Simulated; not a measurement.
**HfBrN: relaxation**

Run with:

```bash
dft run input.yaml --threads 2 --pin off --max-ram 2560MiB --backend cpu --events-out ev --progress --plain --runs-dir out
```

Input:

```yaml
crystal:
  lattice:
    - [4.143581, 0.0, 0.0]
    - [0.0, 3.584326, 0.0]
    - [0.0, 0.0, 8.700866]
  atoms:
    - { symbol: Br, position: [0.25, 0.25, 0.3393] }
    - { symbol: Br, position: [0.75, 0.75, 0.6607] }
    - { symbol: "N", position: [0.25, 0.25, 0.959] }
    - { symbol: "N", position: [0.75, 0.75, 0.041] }
    - { symbol: Hf, position: [0.25, 0.75, 0.1] }
    - { symbol: Hf, position: [0.75, 0.25, 0.9] }
  symmetry: { tolerance: 0.0003 }
kpoints:
  mp_grid: { grid: [6, 6, 4], shift: [0, 0, 0] }
magnetization:
  spin_polarized: false
scf:
  occupations: { method: methfessel_paxton, width: 0.0207 }
  lower_state_search: "off"
hamiltonian:
  pseudopotentials: { kind: paw }
  xc: r2scan
basis:
  ecutwfc: 500
  fft_grid_basis: typed
relax:
  max_steps: 80
  cell: { p_target: 0.0 }
output:
  forces: true
  stress: true
  eigenvalues: true
  bader: true
  populations: true
  elf: true
  write_potential: true
  volumetric_format: npy
  dos:
    e_range: [-12, 8]
    de: 0.05
    projected: { site_lists: { Br: [Br], Hf: [Hf], "N": ["N"] } }
checkpoint:
  read: saved_state
```

Origin of the cell: a database entry, scaled a little.

The saved state is a converged single point of the same cell.

Steps («new basis» is an SCF on plane waves selected anew at the same cell):

```json
{"step": "1", "ΔF (meV/atom)": "0.0", "max force component (eV/Å)": "0.576", "P (GPa)": "-2.44", "volume (Å³)": "129.22", "SCF iterations": "7", "step was": "accepted"}
{"step": "2", "ΔF (meV/atom)": "-5.0", "max force component (eV/Å)": "0.408", "P (GPa)": "1.35", "volume (Å³)": "131.08", "SCF iterations": "8", "step was": "accepted"}
{"step": "3", "ΔF (meV/atom)": "-9.4", "max force component (eV/Å)": "0.073", "P (GPa)": "0.41", "volume (Å³)": "129.80", "SCF iterations": "7", "step was": "accepted"}
{"step": "4", "ΔF (meV/atom)": "-9.7", "max force component (eV/Å)": "0.046", "P (GPa)": "0.06", "volume (Å³)": "130.79", "SCF iterations": "6", "step was": "accepted"}
{"step": "5", "ΔF (meV/atom)": "-9.8", "max force component (eV/Å)": "0.022", "P (GPa)": "0.00", "volume (Å³)": "131.51", "SCF iterations": "6", "step was": "accepted"}
{"step": "6", "ΔF (meV/atom)": "-9.8", "max force component (eV/Å)": "0.009", "P (GPa)": "0.00", "volume (Å³)": "131.69", "SCF iterations": "6", "step was": "accepted"}
{"step": "7", "ΔF (meV/atom)": "-9.8", "max force component (eV/Å)": "0.009", "P (GPa)": "0.00", "volume (Å³)": "131.69", "SCF iterations": "6", "step was": "new basis"}
```

Step 1, with forces in eV/Å:

```xyz
6
Lattice="4.144 0.000 0.000 0.000 3.584 0.000 0.000 0.000 8.701" Properties=species:S:1:pos:R:3:forces:R:3 pbc="T T T" step=1
Br    1.036    0.896    2.952    0.000    0.000   -0.229
Br    3.108    2.688    5.749    0.000    0.000    0.229
N     1.036    0.896    8.344    0.000    0.000    0.576
N     3.108    2.688    0.357    0.000    0.000   -0.576
Hf    1.036    2.688    0.870    0.000    0.000   -0.415
Hf    3.108    0.896    7.831    0.000    0.000    0.415
```

Step 2, with forces in eV/Å:

```xyz
6
Lattice="4.111 0.000 0.000 0.000 3.591 0.000 0.000 0.000 8.879" Properties=species:S:1:pos:R:3:forces:R:3 pbc="T T T" step=2
Br    1.028    0.898    2.869    0.000    0.000    0.408
Br    3.083    2.693    6.010    0.000    0.000   -0.408
N     1.028    0.898    8.570    0.000    0.000    0.000
N     3.083    2.693    0.309    0.000    0.000    0.000
Hf    1.028    2.693    0.838    0.000    0.000    0.044
Hf    3.083    0.898    8.041    0.000    0.000   -0.044
```

Step 3, with forces in eV/Å:

```xyz
6
Lattice="4.111 0.000 0.000 0.000 3.560 0.000 0.000 0.000 8.869" Properties=species:S:1:pos:R:3:forces:R:3 pbc="T T T" step=3
Br    1.028    0.890    2.931    0.000    0.000    0.049
Br    3.083    2.670    5.938    0.000    0.000   -0.049
N     1.028    0.890    8.556    0.000    0.000    0.073
N     3.083    2.670    0.313    0.000    0.000   -0.073
Hf    1.028    2.670    0.861    0.000    0.000   -0.034
Hf    3.083    0.890    8.009    0.000    0.000    0.034
```

Step 4, with forces in eV/Å:

```xyz
6
Lattice="4.114 0.000 0.000 0.000 3.565 0.000 0.000 0.000 8.917" Properties=species:S:1:pos:R:3:forces:R:3 pbc="T T T" step=4
Br    1.028    0.891    2.935    0.000    0.000    0.025
Br    3.085    2.674    5.982    0.000    0.000   -0.025
N     1.028    0.891    8.609    0.000    0.000    0.036
N     3.085    2.674    0.308    0.000    0.000   -0.036
Hf    1.028    2.674    0.861    0.000    0.000   -0.046
Hf    3.085    0.891    8.055    0.000    0.000    0.046
```

Step 5, with forces in eV/Å:

```xyz
6
Lattice="4.110 0.000 0.000 0.000 3.569 0.000 0.000 0.000 8.964" Properties=species:S:1:pos:R:3:forces:R:3 pbc="T T T" step=5
Br    1.028    0.892    2.939    0.000    0.000   -0.011
Br    3.083    2.677    6.025    0.000    0.000    0.011
N     1.028    0.892    8.662    0.000    0.000    0.001
N     3.083    2.677    0.302    0.000    0.000   -0.001
Hf    1.028    2.677    0.861    0.000    0.000    0.022
Hf    3.083    0.892    8.103    0.000    0.000   -0.022
```

Step 7, with forces in eV/Å:

```xyz
6
Lattice="4.108 0.000 0.000 0.000 3.569 0.000 0.000 0.000 8.980" Properties=species:S:1:pos:R:3:forces:R:3 pbc="T T T" step=7
Br    1.027    0.892    2.940    0.000    0.000    0.002
Br    3.081    2.677    6.041    0.000    0.000   -0.002
N     1.027    0.892    8.679    0.000    0.000    0.001
N     3.081    2.677    0.301    0.000    0.000   -0.001
Hf    1.027    2.677    0.863    0.000    0.000   -0.009
Hf    3.081    0.892    8.118    0.000    0.000    0.009
```

| Property | Result |
| --- | --- |
| Free energy lowered by | 9.8 meV/atom |
| Volume change | 1.91 % |
| Final pressure | 0.00 GPa |
| Relaxation steps listed | 7 |
| Formation energy (elements under the same functional, gases as molecules, uncorrected) | -1.910 eV/atom |

Caveats: no spin-orbit coupling, though heavy elements are present; the relaxation held the start's symmetry, so the end may be a saddle point.

Time: 2.4 min on 2 threads of Arm Neoverse V2, on a shared host, peak memory 0.82 GiB, from a saved density.
